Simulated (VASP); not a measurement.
# LiAlO2 (R-3m) in VASP: single point with PBE

Aim: the single point of LiAlO2 with PBE.

Everything below comes from runs of VASP 6.6.1. Logs are shortened: lines on timing, memory, paths and dates and some standing lists are left out, and cuts for length are marked.

## Step 1: Starting point

It takes space group R-3m (No. 166, trigonal). The conventional cell has a = 2.793 Å, b = 2.793 Å, c = 14.117 Å, α = 90.00°, β = 90.00°, γ = 120.00°. Around Al (site symmetry -3m) lie 6 O at 1.91 Å. O (site symmetry 3m) has 3 Al at 1.91 Å and 3 Li at 2.09 Å as nearest neighbours. Li (site symmetry -3m) is surrounded by 6 O at 2.09 Å.

The cell comes from a database or a generator and needn't be the stable form of this composition.

## Step 2: Single point, PBE

Input file INCAR:

```
PREC = Accurate
ENCUT = 450
EDIFF = 1E-7
ISMEAR = 0
SIGMA = 0.02
LREAL = False
LASPH = True
NELM = 100
ALGO = Fast
ISIF = 2
LWAVE = False
LCHARG = True
GGA = PE
LELF = True
LVHAR = True
NBANDS = 16
```

Input file KPOINTS:

```
regular mesh
0
Gamma
  6 6 6
```

Input file POSCAR:

```
LiAlO2
1.0
    1.3966158926      0.8063365616      4.7056699068
   -1.3966158926      0.8063365616      4.7056699068
    0.0000000000     -1.6126731231      4.7056699068
Al O Li
1 2 1
Direct
    0.5000000000      0.5000000000      0.5000000000
    0.7613932800      0.7613932800      0.7613932800
    0.2386067200      0.2386067200      0.2386067200
    0.0000000000      0.0000000000      0.0000000000
```

Potentials or basis: VASP PAW PBE potentials, release 64 (Al_GW, O_GW, Li_GW).

The run is started by

```bash
$ cat potpaw_PBE.64/Al_GW/POTCAR potpaw_PBE.64/O_GW/POTCAR potpaw_PBE.64/Li_GW/POTCAR > POTCAR
$ mpirun -np 1 vasp_std > vasp.out
```

OUTCAR:

```text
PREC = Accurate
   ENCUT = 450
   EDIFF = 1E-7
   ISMEAR = 0
   LREAL = False
   LASPH = True
   NELM = 100
   ISIF = 2
   GGA = PE

 ion  position               nearest neighbor table
   1  0.500  0.500  0.500-   3 1.91   3 1.91   2 1.91   2 1.91   3 1.91   2 1.91   4 2.85   4 2.85
                             4 2.85   4 2.85   4 2.85   4 2.85
   2  0.761  0.761  0.761-   1 1.91   1 1.91   1 1.91   4 2.09   4 2.09   4 2.09
   3  0.239  0.239  0.239-   1 1.91   1 1.91   1 1.91   4 2.09   4 2.09   4 2.09
   4  0.000  0.000  0.000-   2 2.09   2 2.09   3 2.09   3 2.09   2 2.09   3 2.09   1 2.85   1 2.85
                             1 2.85   1 2.85   1 2.85   1 2.85

  LATTYP: Found a trigonal (rhomboedric) cell.
 ALAT       =     4.9743385363
 COS(alpha) =     0.8423429928

  Lattice vectors:

 A1 = (   1.3966158926,   0.8063365616,   4.7056699068)
 A2 = (  -1.3966158926,   0.8063365616,   4.7056699068)
 A3 = (   0.0000000000,  -1.6126731231,   4.7056699068)

Analysis of symmetry for initial positions (statically):
=====================================================================
 Subroutine PRICEL returns:
 Original cell was already a primitive cell.

 Routine SETGRP: Setting up the symmetry group for a
 trigonal (rhombohedral) supercell.

 Subroutine GETGRP returns: Found 12 space group operations
 (whereof 12 operations were pure point group operations)
 out of a pool of 12 trial point group operations.

The static configuration has the point symmetry D_3d.

Analysis of symmetry for dynamics (positions and initial velocities):
=====================================================================
 Subroutine PRICEL returns:
 Original cell was already a primitive cell.

 Routine SETGRP: Setting up the symmetry group for a
 trigonal (rhombohedral) supercell.

 Subroutine GETGRP returns: Found 12 space group operations
 (whereof 12 operations were pure point group operations)
 out of a pool of 12 trial point group operations.

The dynamic configuration has the point symmetry D_3d.

 Subroutine INISYM returns: Found 12 space group operations
 (whereof 12 operations are pure point group operations),
 and found     1 'primitive' translations

----------------------------------------------------------------------------------------

                                     Primitive cell

  volume of cell :      31.7955

  direct lattice vectors                    reciprocal lattice vectors
     1.396615893  0.806336562  4.705669907     0.358008242  0.206696155  0.070836531
    -1.396615893  0.806336562  4.705669907    -0.358008242  0.206696155  0.070836531
     0.000000000 -1.612673123  4.705669907     0.000000000 -0.413392309  0.070836531

  length of vectors
     4.974338536  4.974338536  4.974338536     0.419417472  0.419417472  0.419417472

  position of ions in fractional coordinates (direct lattice)
     0.500000000  0.500000000  0.500000000
     0.761393280  0.761393280  0.761393280
     0.238606720  0.238606720  0.238606720
     0.000000000  0.000000000  0.000000000

  ion indices of the primitive-cell ions
   primitive index   ion index
                 1           1
                 2           2
                 3           3
                 4           4

----------------------------------------------------------------------------------------

 KPOINTS: regular mesh

Automatic generation of k-mesh.
 Grid dimensions read from file:
 generate k-points for:    6    6    6

 Generating k-lattice:

  Cartesian coordinates                     Fractional coordinates (reciprocal lattice)
     0.059668040  0.034449359  0.011806089     0.166666667  0.000000000 -0.000000000
    -0.059668040  0.034449359  0.011806089     0.000000000  0.166666667 -0.000000000
     0.000000000 -0.068898718  0.011806089    -0.000000000 -0.000000000  0.166666667

  Length of vectors
     0.069902912  0.069902912  0.069902912

  Shift w.r.t. Gamma in fractional coordinates (k-lattice)
     0.000000000  0.000000000  0.000000000

 Subroutine IBZKPT returns following result:
 ===========================================

 Found     32 irreducible k-points:

 Following reciprocal coordinates:
            Coordinates               Weight
  0.000000  0.000000  0.000000      1.000000
  0.166667  0.000000  0.000000      6.000000
  0.333333  0.000000  0.000000      6.000000
  0.500000  0.000000  0.000000      3.000000
  0.166667  0.166667  0.000000      6.000000
  0.333333  0.166667 -0.000000     12.000000
[... 24 lines left out ...]
 -0.333333  0.500000  0.333333      6.000000
  0.500000  0.500000  0.500000      1.000000
   k-points           NKPTS =     32   k-points in BZ     NKDIM =     32   number of bands    NBANDS=     16
   number of dos      NEDOS =    301   number of ions     NIONS =      4
   total plane-waves  NPLWV =  46656
   dimension x,y,z NGX =    36 NGY =   36 NGZ =   36
   dimension x,y,z NGXF=    72 NGYF=   72 NGZF=   72
   ions per type =               1   2   1
   NGX,Y,Z   is equivalent  to a cutoff of  12.03, 12.03, 12.03 a.u.
   NGXF,Y,Z  is equivalent  to a cutoff of  24.06, 24.06, 24.06 a.u.
 SYSTEM =  unknown system
   PREC   = accura    normal or accurate (medium, high low for compatibility)
   ISTART =      0    job   : 0-new  1-cont  2-samecut
   ICHARG =      2    charge: 1-file 2-atom 10-const
   ISPIN  =      1    spin polarized calculation?
   LNONCOLLINEAR =      F non collinear calculations
   LSORBIT =      F    spin-orbit coupling
   LASPH  =      T    aspherical Exc in radial PAW
   ENCUT  =  450.0 eV  33.07 Ry    5.75 a.u.   8.60  8.60  8.60*2*pi/ulx,y,z
   NELM   =    100;   NELMIN=  2; NELMDL= -5     # of ELM steps
   EDIFF  = 0.1E-06   stopping-criterion for ELM
   LREAL  =      F    real-space projection
   EDIFFG = 0.1E-05   stopping-criterion for IOM
   NSW    =      0    number of steps for IOM
   IBRION =     -1    ionic relax: 0-MD 1-quasi-New 2-CG
   NFREE  =      0    steps in history (QN), initial steepest desc. (CG)
   ISIF   =      2    stress and relaxation
   ISYM   =      2    0-nonsym 1-usesym 2-fastsym
   POTIM  = 0.5000    time-step for ionic-motion
   TEBEG  =    0.0;   TEEND  =   0.0 temperature during run
   PSTRESS=    0.0 pullay stress
   NELECT =      16.0000    total number of electrons
   NUPDOWN=      -1.0000    fix difference up-down
   EMIN   =  10.00;   EMAX   =-10.00  energy-range for DOS
   EFERMI =   0.00;   METHOD = LEGACY
   ISMEAR =     0;   SIGMA  =   0.02  broadening in eV -4-tet -1-fermi 0-gaus
   EFERMI_NEDOS =   21; number of points for ismear=-14 and -15
   IALGO  =     68    algorithm
   IMIX   =      4    mixing-type and parameters
     AMIX     =   0.40;   BMIX     =  1.00
     AMIX_MAG =   1.60;   BMIX_MAG =  1.00
  volume/ion in A,a.u.               =       7.95        53.64
  Fermi-wavevector in a.u.,A,eV,Ry     =   1.302145  2.460698 23.069802  1.695583
  Thomas-Fermi vector in A             =   2.433233
   LORBIT       =      0    0 simple, 1 ext, 2 COOP (PROOUT), +10 PAW based schemes
   GGA     = PE    functional components
   LHFCALC =     F    Hartree Fock is set to
   AEXX    =    0.0000 exact exchange contribution
   IVDW    =     0    specifies the selected vdW correction
   LEPSILON=     F    determine dielectric tensor
   LRPA    =     F    only Hartree local field effects (RPA)
 non-spin polarized calculation
 RMM-DIIS sequential band-by-band and
 Gauss-broadening in eV      SIGMA  =   0.02
  energy-cutoff  :      450.00
  volume of cell :       31.80
 maximum number of plane-waves:       699
 NGX is ok and might be reduce to    36
   NGX = 17   NGY = 17   NGZ = 17

 number of electron      15.9999999 magnetization

 Free energy of the ion-electron system (eV)
  ---------------------------------------------------
  ext. energy  EPLUGINS =         0.00000000
  ---------------------------------------------------
  free energy    TOTEN  =       -26.47919978 eV

  energy without entropy =      -26.47919978  energy(sigma->0) =      -26.47919978

 E-fermi :   2.9412     XC(G=0): -11.1291

 val. band max:        2.8036509253   @ k =   0.1667   0.1667   0.0000
 cond. band min:       9.4654353009   @ k =   0.0000   0.0000   0.0000
 fundamental gap:      6.6617843756
 Fermi energy:         2.9411823099

 k-point     1 :       0.0000    0.0000    0.0000
  band No.  band energies     occupation
      1     -15.8835      2.00000
      2     -13.7597      2.00000
      3      -2.0684      2.00000
      4       1.8887      2.00000
      5       1.8887      2.00000
      6       2.6976      2.00000
[... 8 lines left out ...]
     15      20.1470      0.00000
     16      20.3924      0.00000

 k-point     2 :       0.1667    0.0000    0.0000
  band No.  band energies     occupation
      1     -15.5289      2.00000
      2     -13.6033      2.00000
      3      -1.7768      2.00000
      4       0.3550      2.00000
      5       1.4352      2.00000
      6       1.6091      2.00000
[... 8 lines left out ...]
     15      20.4424      0.00000
     16      20.6925      0.00000

 k-point     3 :       0.3333    0.0000    0.0000
  band No.  band energies     occupation
      1     -14.6320      2.00000
      2     -13.3648      2.00000
      3      -1.9105      2.00000
      4      -1.3179      2.00000
      5       0.0188      2.00000
      6       1.1197      2.00000
[... 8 lines left out ...]
     15      20.1022      0.00000
     16      20.4514      0.00000

 k-point     4 :       0.5000    0.0000    0.0000
  band No.  band energies     occupation
      1     -13.8850      2.00000
      2     -13.4724      2.00000
      3      -2.8677      2.00000
      4      -1.7889      2.00000
      5       0.9016      2.00000
      6       0.9119      2.00000
[... 8 lines left out ...]
     15      20.1216      0.00000
     16      20.4680      0.00000
[... 476 lines left out ...]
 k-point    30 :       0.5000    0.5000    0.3333
  band No.  band energies     occupation
      1     -15.4206      2.00000
      2     -13.7869      2.00000
      3      -0.9037      2.00000
      4       0.0491      2.00000
      5       1.5054      2.00000
      6       1.5665      2.00000
[... 8 lines left out ...]
     15      19.8973      0.00000
     16      20.6708      0.00000

 k-point    31 :      -0.3333    0.5000    0.3333
  band No.  band energies     occupation
      1     -14.7962      2.00000
      2     -13.5484      2.00000
      3      -1.3465      2.00000
      4      -1.1131      2.00000
      5       0.4301      2.00000
      6       1.5264      2.00000
[... 8 lines left out ...]
     15      19.4751      0.00000
     16      20.7684      0.00000

 k-point    32 :       0.5000    0.5000    0.5000
  band No.  band energies     occupation
      1     -15.7726      2.00000
      2     -13.9638      2.00000
      3      -0.9180      2.00000
      4       1.1430      2.00000
      5       1.9442      2.00000
      6       1.9442      2.00000
[... 8 lines left out ...]
     15      19.7841      0.00000
     16      19.7841      0.00000

------------------------ aborting loop because EDIFF is reached ----------------------------------------

  FORCE on cell =-STRESS in cart. coord.  units (eV):
  Direction    XX          YY          ZZ          XY          YZ          ZX
  --------------------------------------------------------------------------------------
  -------------------------------------------------------------------------------------
  Total        0.7893967      0.7893967      0.8129250      0.0000000      0.0000000      0.0000000
  in kB       39.7777146     39.7777146     40.9633082      0.0000000      0.0000000      0.0000000
  external PRESSURE =      40.1729125 kB  Pullay stress =       0.0000000 kB

 VOLUME and BASIS-vectors are now :
 -----------------------------------------------------------------------------
  energy-cutoff  :      450.00
  volume of cell :       31.80
      direct lattice vectors                 reciprocal lattice vectors
     1.396615893  0.806336562  4.705669907     0.358008242  0.206696155  0.070836531
    -1.396615893  0.806336562  4.705669907    -0.358008242  0.206696155  0.070836531
     0.000000000 -1.612673123  4.705669907     0.000000000 -0.413392309  0.070836531

 POSITION                                       TOTAL-FORCE (eV/Angst)
 -----------------------------------------------------------------------------------
      0.00000      0.00000      7.05850        -0.000000      0.000000     -0.000000
      0.00000      0.00000     10.74860        -0.000000     -0.000000     -0.245163
      0.00000      0.00000      3.36841        -0.000000      0.000000      0.245163
      0.00000      0.00000      0.00000         0.000000      0.000000     -0.000000
 -----------------------------------------------------------------------------------
    total drift:                                0.000000      0.000000      0.000000

  FREE ENERGIE OF THE ION-ELECTRON SYSTEM (eV)
  ---------------------------------------------------
  free  energy   TOTEN  =       -26.4791997837 eV

  energy  without entropy=      -26.4791997837  energy(sigma->0) =      -26.47919978
```

It took 28 s on 1 thread of Intel Xeon 6975P-C (Granite Rapids), shared host; peak memory 0.2 GiB.

What came out:

| Quantity | Value |
| --- | --- |
| Free energy | -26.4792 eV |
| Largest force | 0.245 eV/Å |
| Band gap on the k mesh | 6.66 eV, indirect (least direct gap 6.74 eV) |

Forces on the atoms (eV/Å):
```
Al   0.000  0.000  0.000
O    0.000  0.000 -0.245
O    0.000  0.000  0.245
Li   0.000  0.000  0.000
```

Caveat: the k mesh is coarse (spacing up to 0.44 Å⁻¹), so the values aren't converged; the cutoff is under 1.25 times the usual one of these potentials, so pressure, stress and relaxed cells hold a basis-set (Pulay) error. A k mesh can miss the band edges.
